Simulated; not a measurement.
**Orbital-resolved density of states of BaGaSnH**

```
CELL_PARAMETERS angstrom
4.59140 0.00000 0.00000
-2.29570 3.97627 0.00000
0.00000 0.00000 5.42570
ATOMIC_POSITIONS crystal
Ba 0.33333 0.66667 0.00000
Ga 0.00000 0.00000 0.58770
Sn 0.66667 0.33333 0.45940
H 0.00000 0.00000 0.90920
```

Atom numbers follow the list: Ba1, Ga2, Sn3, H4.

The geometry is COD entry 4124025, unchecked; take it as a test cell.

No spin–orbit coupling, which matters for the heavy atoms here.

Computed with DFT, LDA, all-electron LAPW, scalar-relativistic.

Sampling and basis: a Γ-centred 6×6×5 k mesh, Fermi–Dirac smearing of 0.02 eV, basis error target 0.5 meV/atom, no spin polarisation.

States per eV for one atom of each kind, in 0.4 eV bins named by their centres, from the Fermi level, projected on a minimal set of Löwdin-orthogonalised atomic shells; orbitals are real harmonics on the Cartesian axes, equal curves share a column, and empty bins are left out, as is all above 3.5 eV, near the top of the computed bands.

Ba1 5p:

```
# E all pz px=py
-13.5 4.77 1.50 1.63
-13.1 9.50 3.25 3.13
-9.1 0.01 0.00 0.00
-8.7 0.04 0.03 0.01
-8.3 0.05 0.03 0.01
-7.9 0.06 0.02 0.02
-7.5 0.04 0.01 0.02
-7.1 0.01 0.00 0.00
-6.7 0.01 0.00 0.00
-6.3 0.04 0.01 0.02
-5.9 0.03 0.01 0.01
-5.5 0.04 0.01 0.02
-5.1 0.01 0.01 0.00
-3.5 0.06 0.01 0.03
-3.1 0.04 0.01 0.01
-2.7 0.01 0.00 0.00
-2.3 0.02 0.02 0.00
-1.9 0.02 0.01 0.00
-1.5 0.01 0.00 0.00
-1.1 0.07 0.02 0.02
-0.7 0.01 0.01 0.00
1.3 0.01 0.01 0.00
1.7 0.01 0.00 0.00
2.1 0.01 0.00 0.00
2.5 0.01 0.00 0.00
2.9 0.01 0.00 0.00
3.3 0.01 0.00 0.00
```

Ga2 4p:

```
# E all pz px=py
-13.5 0.10 0.06 0.02
-13.1 0.12 0.02 0.05
-9.1 0.01 0.00 0.00
-8.7 0.04 0.00 0.02
-8.3 0.09 0.00 0.05
-7.9 0.16 0.00 0.08
-7.5 0.14 0.00 0.07
-7.1 0.03 0.00 0.01
-6.7 0.05 0.00 0.02
-6.3 0.27 0.04 0.11
-5.9 0.23 0.07 0.08
-5.5 0.31 0.20 0.05
-5.1 0.12 0.09 0.01
-4.7 0.01 0.01 0.00
-3.5 0.56 0.49 0.04
-3.1 0.61 0.44 0.08
-2.7 0.27 0.13 0.07
-2.3 0.52 0.07 0.23
-1.9 0.61 0.03 0.29
-1.5 0.51 0.01 0.25
-1.1 0.57 0.05 0.26
-0.7 0.42 0.02 0.20
-0.3 0.04 0.00 0.02
0.5 0.05 0.03 0.01
0.9 0.33 0.20 0.07
1.3 0.49 0.22 0.14
1.7 0.43 0.16 0.13
2.1 0.52 0.19 0.17
2.5 0.50 0.18 0.16
2.9 0.55 0.12 0.22
3.3 0.39 0.10 0.15
```

Sn3 5p:

```
# E all pz px=py
-13.5 0.08 0.04 0.02
-13.1 0.09 0.03 0.03
-9.1 0.01 0.00 0.00
-8.7 0.04 0.01 0.01
-8.3 0.07 0.01 0.03
-7.9 0.12 0.00 0.06
-7.5 0.11 0.00 0.05
-7.1 0.02 0.00 0.01
-6.7 0.03 0.00 0.02
-6.3 0.16 0.00 0.08
-5.9 0.10 0.01 0.05
-5.5 0.08 0.03 0.03
-5.1 0.02 0.01 0.00
-3.5 0.41 0.01 0.20
-3.1 0.53 0.03 0.25
-2.7 0.29 0.02 0.14
-2.3 0.60 0.03 0.28
-1.9 0.73 0.07 0.33
-1.5 0.69 0.14 0.27
-1.1 2.77 2.38 0.19
-0.7 0.96 0.52 0.22
-0.3 0.05 0.01 0.02
0.5 0.04 0.02 0.01
0.9 0.20 0.07 0.06
1.3 0.41 0.11 0.15
1.7 0.38 0.11 0.13
2.1 0.35 0.06 0.15
2.5 0.40 0.05 0.17
2.9 0.49 0.08 0.20
3.3 0.32 0.09 0.12
```

Ba1 6s:

```
# E all
-13.5 0.02
-13.1 0.01
-9.1 0.05
-8.7 0.08
-8.3 0.06
-7.9 0.04
-7.5 0.01
-6.3 0.02
-5.9 0.02
-5.5 0.05
-5.1 0.01
-3.5 0.03
-3.1 0.03
-2.7 0.02
-2.3 0.04
-1.9 0.03
-1.5 0.03
-1.1 0.17
-0.7 0.04
0.5 0.01
0.9 0.04
1.3 0.09
1.7 0.18
2.1 0.15
2.5 0.24
2.9 0.26
3.3 0.14
```

Ga2 4s:

```
# E all
-13.5 0.05
-9.1 0.07
-8.7 0.26
-8.3 0.34
-7.9 0.45
-7.5 0.34
-7.1 0.06
-6.7 0.08
-6.3 0.32
-5.9 0.22
-5.5 0.17
-5.1 0.04
-3.5 0.11
-3.1 0.12
-2.7 0.09
-2.3 0.10
-1.9 0.07
-1.5 0.04
-1.1 0.06
-0.7 0.02
0.5 0.04
0.9 0.17
1.3 0.32
1.7 0.22
2.1 0.15
2.5 0.15
2.9 0.13
3.3 0.05
```

Sn3 5s:

```
# E all
-13.5 0.03
-13.1 0.01
-9.1 0.08
-8.7 0.30
-8.3 0.40
-7.9 0.54
-7.5 0.42
-7.1 0.07
-6.7 0.10
-6.3 0.45
-5.9 0.34
-5.5 0.34
-5.1 0.12
-4.7 0.01
-3.5 0.02
-3.1 0.03
-2.7 0.03
-2.3 0.04
-1.9 0.03
-1.5 0.02
-1.1 0.11
-0.7 0.02
0.5 0.03
0.9 0.10
1.3 0.15
1.7 0.12
2.1 0.13
2.5 0.10
2.9 0.11
3.3 0.07
```

H4 1s:

```
# E all
-13.5 0.12
-13.1 0.02
-9.1 0.01
-8.7 0.04
-8.3 0.06
-7.9 0.09
-7.5 0.08
-7.1 0.02
-6.7 0.04
-6.3 0.22
-5.9 0.23
-5.5 0.41
-5.1 0.19
-4.7 0.02
-3.5 0.50
-3.1 0.47
-2.7 0.11
-2.3 0.06
-1.9 0.04
-1.5 0.04
-1.1 0.24
-0.7 0.12
0.5 0.01
0.9 0.07
1.3 0.12
1.7 0.09
2.1 0.08
2.5 0.10
2.9 0.07
3.3 0.03
```

The run behind this (4 atoms in its input) took 4.1 min of wall time on one thread of Arm Neoverse V2, with a peak memory of 0.58 GiB. Launch command: `dft run input.yaml --threads 1 --pin off --max-ram 4096MiB --backend cpu --events-out ev --progress --plain --runs-dir out`. The host was shared with other jobs. The program was a development build.
